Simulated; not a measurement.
Input and command of a calculation (plane waves; scalar-relativistic PAW potentials unless the input names others):

```yaml
crystal:
  lattice:
    - [3.1877751651, 0.0, 0.0]
    - [-1.5938875826, 2.7606942745, 0.0]
    - [0.0, 0.0, 40.4491253464]
  atoms:
    - { symbol: S, position: [0.3333333333, 0.6666666667, 0.1854181008] }
    - { symbol: W, position: [0.6666666667, 0.3333333333, 0.2242592241] }
    - { symbol: S, position: [0.3333333333, 0.6666666667, 0.2631003473] }
    - { symbol: S, position: [0.6666666667, 0.3333333333, 0.3692452847] }
    - { symbol: W, position: [0.3333333333, 0.6666666667, 0.408086408] }
    - { symbol: S, position: [0.6666666667, 0.3333333333, 0.4469275313] }
    - { symbol: S, position: [0.3333333333, 0.6666666667, 0.5530724687] }
    - { symbol: W, position: [0.6666666667, 0.3333333333, 0.591913592] }
    - { symbol: S, position: [0.3333333333, 0.6666666667, 0.6307547153] }
    - { symbol: S, position: [0.6666666667, 0.3333333333, 0.7368996527] }
    - { symbol: W, position: [0.3333333333, 0.6666666667, 0.7757407759] }
    - { symbol: S, position: [0.6666666667, 0.3333333333, 0.8145818992] }
basis:
  ecutwfc: 420
kpoints:
  mp_grid: { grid: [9, 9, 1] }
hamiltonian:
  xc: pbe
scf:
  occupations: { method: methfessel_paxton, width: 5.0 }
  max_iter: 80
output:
  forces: true
  eigenvalues: true
  stress: true
efield:
  axis: 3
  dipole_correction: true
  ramp_width: 0.04
```

```bash
dft run input.yaml --threads 4 --pin off --max-ram 8192MiB --backend cpu --events-out ev --progress --plain --runs-dir out
```

Abridged log:
```
Basis set: ecut = 420 eV, 7023 PW (Γ), exchange–correlation on 48×48×576 points (8 copies of the dense FFT grid, shifted against one another)
Bands: 178, of which v1, the nominal top of the filled ones, is band 52 counted from 1 (51 counted from 0)
Symmetry: 6 space group operations
k-points: 12 of 81 (time reversal used)
SCF iter   1: F=—  HF=-48759.086366 eV  |F-HF|=—  |Δ(HF+E_count)|=         —  Δρ=1.64e-2  dr2=3.12e0  ethr=1.77e-3  p= 0.000 e·Å  D=-1.22e-14 V/Å  ΔV_dip=0.00 eV  dr2_dipole=5.45e-10  V_vac-E_F(+/−)=5.20/5.20 eV  ⟨swp⟩=12.2  Hψ=14227  notcnv=0
efield: sawtooth ramp at fractional position 0.9800 (placed from the atoms, in the widest stretch of the axis that holds none; the zero of the levels goes with the place), width 0.0400; the density the first Hamiltonian is built on has a dipole p =  0.000 e·Å; the dipole correction subtracts the counter field D = -1.22e-14 V/Å, which shifts the + side's vacuum level by +0.00 eV against the − side's; the planar-averaged density in the ramp window peaks in size at 5.7e-5 e/Å³
SCF iter   2: F=—  HF=-48775.034197 eV  |F-HF|=—  |Δ(HF+E_count)|=    1.59e1  S|Δr|=    0.00e0  Δρ=1.22e-2  dr2=3.46e1  ethr=1.77e-3  p= 0.000 e·Å  D=-1.53e-6 V/Å  ΔV_dip=0.00 eV  dr2_dipole=2.51e-9  V_vac-E_F(+/−)=45.33/45.90 eV  ⟨swp⟩=3.4  Hψ=6816  notcnv=0  recentre
SCF iter   3: F=—  HF=-48758.752582 eV  |F-HF|=—  |Δ(HF+E_count)|=    1.63e1  S|Δr|=    0.00e0  Δρ=7.16e-3  dr2=4.35e0  ethr=1.77e-3  p= 0.000 e·Å  D=-6.22e-7 V/Å  ΔV_dip=0.00 eV  dr2_dipole=2.56e-6  V_vac-E_F(+/−)=-0.15/-0.20 eV  ⟨swp⟩=3.1  Hψ=5244  notcnv=0
SCF iter   4: F=—  HF=-48758.814362 eV  |F-HF|=—  |Δ(HF+E_count)|=   6.18e-2  S|Δr|=    0.00e0  Δρ=9.97e-3  dr2=1.59e0  ethr=1.77e-3  p=0.000 e·Å  D=3.92e-6 V/Å  ΔV_dip= 0.00 eV  dr2_dipole=3.98e-9  V_vac-E_F(+/−)=4.73/4.74 eV  ⟨swp⟩=1.0  Hψ=2460  notcnv=0
SCF iter   5: F=—  HF=-48758.718398 eV  |F-HF|=—  |Δ(HF+E_count)|=   9.60e-2  S|Δr|=    0.00e0  Δρ=3.97e-3  dr2=4.04e0  ethr=1.53e-3  p=0.000 e·Å  D=1.09e-5 V/Å  ΔV_dip= 0.00 eV  dr2_dipole=2.14e-7  V_vac-E_F(+/−)=-0.15/-0.20 eV  ⟨swp⟩=1.6  Hψ=2462  notcnv=0  recentre
SCF iter   6: F=—  HF=-48758.692808 eV  |F-HF|=—  |Δ(HF+E_count)|=   2.56e-2  S|Δr|=    0.00e0  Δρ=5.41e-3  dr2=8.99e-1  ethr=1.53e-3  p=0.000 e·Å  D=3.60e-6 V/Å  ΔV_dip= 0.00 eV  dr2_dipole=1.77e-9  V_vac-E_F(+/−)=3.93/3.94 eV  ⟨swp⟩=1.0  Hψ=2406  notcnv=0
SCF iter   7: F=—  HF=-48758.520939 eV  |F-HF|=—  |Δ(HF+E_count)|=   1.72e-1  S|Δr|=    0.00e0  Δρ=1.24e-3  dr2=9.12e-2  ethr=8.65e-4  p= 0.000 e·Å  D=-2.68e-5 V/Å  ΔV_dip=0.00 eV  dr2_dipole=2.35e-7  V_vac-E_F(+/−)=1.14/1.11 eV  ⟨swp⟩=1.6  Hψ=2290  notcnv=0
SCF iter   8: F=—  HF=-48758.682555 eV  |F-HF|=—  |Δ(HF+E_count)|=   1.62e-1  S|Δr|=    0.00e0  Δρ=2.25e-3  dr2=3.32e0  ethr=8.77e-5  p= 0.000 e·Å  D=-2.75e-5 V/Å  ΔV_dip=0.00 eV  dr2_dipole=1.19e-6  V_vac-E_F(+/−)=-0.05/-0.09 eV  ⟨swp⟩=2.0  Hψ=2614  notcnv=0  recentre
SCF iter   9: F=—  HF=-48758.569449 eV  |F-HF|=—  |Δ(HF+E_count)|=   1.13e-1  S|Δr|=    0.00e0  Δρ=1.20e-3  dr2=9.05e-1  ethr=8.77e-5  p= 0.000 e·Å  D=-2.85e-5 V/Å  ΔV_dip=0.00 eV  dr2_dipole=6.31e-7  V_vac-E_F(+/−)=0.53/0.50 eV  ⟨swp⟩=1.0  Hψ=2271  notcnv=0
SCF iter  10: F=—  HF=-48758.514725 eV  |F-HF|=—  |Δ(HF+E_count)|=   5.47e-2  S|Δr|=    0.00e0  Δρ=2.26e-4  dr2=2.13e-3  ethr=8.77e-5  p= 0.000 e·Å  D=-2.70e-5 V/Å  ΔV_dip=0.00 eV  dr2_dipole=1.79e-7  V_vac-E_F(+/−)=1.39/1.37 eV  ⟨swp⟩=1.0  Hψ=2190  notcnv=0
SCF iter  11: F=—  HF=-48758.515266 eV  |F-HF|=—  |Δ(HF+E_count)|=   5.41e-4  S|Δr|=    0.00e0  Δρ=1.45e-4  dr2=5.50e-3  ethr=2.05e-6  p= 0.000 e·Å  D=-1.56e-5 V/Å  ΔV_dip=0.00 eV  dr2_dipole=3.15e-8  V_vac-E_F(+/−)=1.53/1.51 eV  ⟨swp⟩=1.9  Hψ=2508  notcnv=0
SCF iter  12: F=—  HF=-48758.514741 eV  |F-HF|=—  |Δ(HF+E_count)|=   5.25e-4  S|Δr|=    0.00e0  Δρ=5.61e-5  dr2=1.06e-3  ethr=2.05e-6  p= 0.000 e·Å  D=-4.97e-6 V/Å  ΔV_dip=0.00 eV  dr2_dipole=9.97e-10  V_vac-E_F(+/−)=1.46/1.44 eV  ⟨swp⟩=1.0  Hψ=2190  notcnv=0
SCF iter  13: F=—  HF=-48758.514632 eV  |F-HF|=—  |Δ(HF+E_count)|=   1.09e-4  S|Δr|=    0.00e0  Δρ=1.06e-5  dr2=1.50e-5  ethr=1.02e-6  p= 0.000 e·Å  D=-2.87e-7 V/Å  ΔV_dip=0.00 eV  dr2_dipole=1.87e-11  V_vac-E_F(+/−)=1.41/1.39 eV  ⟨swp⟩=1.0  Hψ=2190  notcnv=0
SCF iter  14: F=—  HF=-48758.514515 eV  |F-HF|=—  |Δ(HF+E_count)|=   1.17e-4  S|Δr|=    0.00e0  Δρ=3.90e-6  dr2=1.10e-6  ethr=1.44e-8  p= 0.000 e·Å  D=-1.99e-7 V/Å  ΔV_dip=0.00 eV  dr2_dipole=1.08e-10  V_vac-E_F(+/−)=1.41/1.39 eV  ⟨swp⟩=2.1  Hψ=3138  notcnv=0
SCF iter  15: F=—  HF=-48758.514515 eV  |F-HF|=—  |Δ(HF+E_count)|=   1.56e-9  S|Δr|=    0.00e0  Δρ=1.14e-6  dr2=5.14e-7  ethr=1.05e-9  p= 0.000 e·Å  D=-2.92e-8 V/Å  ΔV_dip=0.00 eV  dr2_dipole=1.54e-11  V_vac-E_F(+/−)=1.41/1.39 eV  ⟨swp⟩=1.7  Hψ=2311  notcnv=0
SCF iter  16: F=-48758.514515 eV  HF=-48758.514515 eV  |F-HF|=4.29e-10  |Δ(HF+E_count)|=   5.40e-8  S|Δr|=    0.00e0  Δρ=2.45e-7  dr2=6.52e-10  ethr=9.62e-11  p= 0.000 e·Å  D=-3.91e-8 V/Å  ΔV_dip=0.00 eV  dr2_dipole=3.38e-12  V_vac-E_F(+/−)=1.42/1.40 eV  ⟨swp⟩=15.5  Hψ=10346  notcnv=0
SCF 1 converged in 16 iterations: F = -48758.514515 eV  dr2 = 6.52e-10
SCF converged after 16 iterations
Stability not checked: this state was not tested for a lower state beside it, because cold or Methfessel-Paxton smearing, or corrected tetrahedra, fill the levels in a way that the test cannot read (fill_not_monotonic; see scf.lower_state_search)
Free energy (F): -48758.514515 eV
Harris-Foulkes:  -48758.514515 eV  (|F-HF|=4.29e-10)
Internal energy: -48762.924185 eV  (E = F + TS)
E sigma→0 (E₀):  -48759.616932 eV
Entropy (-TS):   4.409670 eV (367.473 meV/atom)
Fermi energy:    6.067774 eV
Step filling:    the computed levels leave a gap of 1.7874 eV = 0.4 smearing widths at the electron count; against every level under it full and every level over it empty, smearing changes F+E_penalty+E_count by +7578.692 meV and its σ→0 estimate by +6476.275 meV
Dipole field:    D = 0.000002 V/Å  (p = 0.000004 e·Å, saw-weighted, corrected)
Work function:   Φ+ = 1.4156 eV (in doubt: plateau slope 2.2e-1 eV/Å)   Φ− = 1.3959 eV (in doubt: plateau slope 1.9e-1 eV/Å)
Levels:          The Fermi level and band energies are counted from a zero that moves with the ramp; work functions are not
Vacuum region:   at the solve's end the planar-averaged density reaches -7.47e-4 e/Å³ inside the ramp window [0.9553, 0.0447] (bound 1e-5 e/Å³)
--- Forces (eV/Å), atoms counted from 1 ---
  atom   1  S      0.00000000     0.00000000    -0.74821287
  atom   2  W      0.00000000     0.00000000     0.03934054
  atom   3  S      0.00000000     0.00000000     0.70615227
  atom   4  S      0.00000000     0.00000000    -0.70898241
  atom   5  W      0.00000000     0.00000000     0.00000503
  atom   6  S      0.00000000     0.00000000     0.70897661
  atom   7  S      0.00000000     0.00000000    -0.70897667
  atom   8  W      0.00000000     0.00000000    -0.00000501
  atom   9  S      0.00000000     0.00000000     0.70898245
  atom  10  S      0.00000000     0.00000000    -0.70615236
  atom  11  W      0.00000000     0.00000000    -0.03934049
  atom  12  S      0.00000000     0.00000000     0.74821291
--- Stress (GPa, compression-positive) ---
        4.306378       0.000000       0.000000
        0.000000       4.306378       0.000000
        0.000000       0.000000       2.787633
  P = ⅓ Tr σ = 3.8001 GPa (38.001 kbar)
```

Q: Find the fault.

A: The fault is a smearing of electronvolts (scf.occupations: {"method": "gaussian", "width": 0.05} → {"method": "methfessel_paxton", "width": 5.0}, the first being the value of the sound run). Setting it back cures it. The log, from which this was withheld above, says: «WARN: efield: at this solve's end the planar-averaged density reaches -7.47e-4 e/Å³ inside the ramp window [0.9553, 0.0447] (bound 1e-5 e/Å³); the window's nearer edge stands 5.69 Å from this solve's nearest atom along the axis. Its work functions, free energy, forces, stress, dipole, levels and responses can be off …» The run converged all the same, with an energy at zero smearing 512 meV/atom above the reference's, pressure 3.80 GPa (averaged over a cell that holds vacuum), largest force 0.748 eV/Å, gap on the mesh 1.79 eV, so convergence alone doesn't show that an input is right. A reference run from the same start on usual settings converged with pressure 0.00 GPa (averaged over a cell that holds vacuum), largest force 0.001 eV/Å, gap on the mesh 1.66 eV.

Time: 30 s on 4 threads of Intel(R) Xeon(R) Platinum 8259CL CPU @ 2.50GHz (Skylake/Cascade Lake), on a shared host, peak memory 1.8 GiB.